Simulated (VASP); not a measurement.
Input of a VASP 6.6.1 run:

The input INCAR:

```
PREC     = Accurate       # precision mode
ENCUT    = 520            # plane-wave cutoff, eV
EDIFF    = 1E-7           # SCF threshold, eV
ISMEAR   = 0              # smearing method
SIGMA    = 0.02           # smearing width, eV
LREAL    = F              # projectors in reciprocal space
LASPH    = T              # aspherical terms in the spheres
NELM     = 100            # most SCF steps
ALGO     = Normal         # electronic algorithm
ISIF     = 2              # what is computed and relaxed
LWAVE    = F              # write WAVECAR
LCHARG   = F              # write CHGCAR
LMAXMIX  = 4              # l up to which the mixer works
METAGGA  = R2SCAN         # meta-GGA
LMIXTAU  = T            
NBANDS   = 18             # bands
```

KPOINTS

```
regular mesh
0
Gamma
  8 8 6
```

POSCAR

```
HfS2
1.0
    3.6396641800      0.0000000000      0.0000000000
   -1.8198320900      3.1520416411      0.0000000000
    0.0000000000      0.0000000000      6.0555624700
Hf S
1 2
Direct
    0.0000000000      0.0000000000      0.0000000000
    0.3333333333      0.6666666667      0.2360479500
    0.6666666667      0.3333333333      0.7639520500
```

Contents of KPOINTS_OPT:

```
path GMKGALHA,LM,KH
20
line-mode
reciprocal
 0.0000000000  0.0000000000  0.0000000000  G
 0.5000000000  0.0000000000  0.0000000000  M

 0.5000000000  0.0000000000  0.0000000000  M
 0.3333333333  0.3333333333  0.0000000000  K

 0.3333333333  0.3333333333  0.0000000000  K
 0.0000000000  0.0000000000  0.0000000000  G

 0.0000000000  0.0000000000  0.0000000000  G
 0.0000000000  0.0000000000  0.5000000000  A

 0.0000000000  0.0000000000  0.5000000000  A
 0.5000000000  0.0000000000  0.5000000000  L

 0.5000000000  0.0000000000  0.5000000000  L
 0.3333333333  0.3333333333  0.5000000000  H

 0.3333333333  0.3333333333  0.5000000000  H
 0.0000000000  0.0000000000  0.5000000000  A

 0.5000000000  0.0000000000  0.5000000000  L
 0.5000000000  0.0000000000  0.0000000000  M

 0.3333333333  0.3333333333  0.0000000000  K
 0.3333333333  0.3333333333  0.5000000000  H
```

Potentials or basis: VASP PAW PBE potentials, release 64 (Hf_pv, S).

Launch:

```sh
$ cat potpaw_PBE.64/Hf_pv/POTCAR potpaw_PBE.64/S/POTCAR > POTCAR
$ mpirun -np 1 vasp_std > vasp.out
```

Question: Predict the band gap on the k mesh.

Answer: 1.53 eV, indirect (least direct gap 2.29 eV).

Question: Estimate the pressure.

Answer: 0.0 GPa.

Question: What does it give for the band gap along the path?

Answer: 1.52 eV, indirect (least direct gap 2.34 eV).

Question: Estimate the largest force.

Answer: 0.016 eV/Å.

Stress tensor (GPa, compression positive):
```
-0.07  0.00  0.00
 0.00 -0.07  0.00
 0.00  0.00  0.10
```

Caveat: the PAW data sets were made with another functional, which shifts forces and pressure a little; spin-orbit coupling is left out, which moves the levels of the heavy elements.

**What was measured.**

“Stress-Tuned Optical Transitions in Layered 1T-MX2 (M=Hf, Zr, Sn; X=S, Se) Crystals”, 2022, pmc:9565717 quotes, for a bulk crystal of HfS2: band gap 1.96 eV (indirect).

Measured gap of HfS2: 1.96 eV (indirect; quoted in “Stress-Tuned Optical Transitions in Layered 1T-MX2 (M=Hf, Zr, Sn; X=S, Se) Crystals”, 2022, pmc:9565717). This calculation gives 1.52 eV (-0.44 eV). Spin-orbit coupling on Hf is left out. The value is that of r2SCAN, without temperature or zero-point motion. The cell is a database's relaxed one, not the measured one, which moves gaps too.

Run time: the r2SCAN band structure behind this (3 atoms in its input) took 6.6 min of wall time on one MPI rank of Intel Xeon 6975P-C (Granite Rapids). The host was shared with other jobs.
